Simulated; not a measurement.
BW:

```
CELL_PARAMETERS angstrom
1.58091 -4.24112 0.00000
1.58091 4.24112 0.00000
0.00000 0.00000 3.09513
ATOMIC_POSITIONS crystal
W 0.14461 0.85539 0.25000
W 0.85539 0.14461 0.75000
B 0.43898 0.56102 0.25000
B 0.56102 0.43898 0.75000
```

The cell comes from a database or a generator and needn't be the stable form of this composition.

Program: an electronic-structure code. Alike in all runs: task band structure; potentials or basis built-in PAW; cell as given; smearing fermi-dirac 0.05 eV.

Problem. Order these runs on this cell by their pressure, lowest first.
A. level LDA; spin SOC, no magnetisation; k mesh 7 × 7 × 7; cutoff (eV) 420
B. level PBEsol; spin SOC, no magnetisation; k mesh 7 × 7 × 7; cutoff (eV) 420
C. level BLYP; spin off; k mesh 9 × 9 × 9; cutoff (eV) 420
D. level r2SCAN; spin off; k mesh 9 × 9 × 9; cutoff (eV) 500

Solution. A (-10.3 GPa), B (-4.2 GPa), D (-1.1 GPa), C (14.6 GPa).

Caveats: the PAW data sets come from PBE, with cores solved anew for the run's functional, which leaves a small shift of forces and pressure; the potentials were made for another functional, which shifts forces and pressure (some runs).

Not every run made on this cell is shown here.

Run times: 4 timed runs behind this (inputs of 4 atoms) took 7.5 to 55 s of wall time each, on 1 to 2 threads of AMD EPYC 7R13 (Zen 3) or Intel Xeon at 2.3 GHz. The hosts were shared, so the times are rough. The program was a development build.
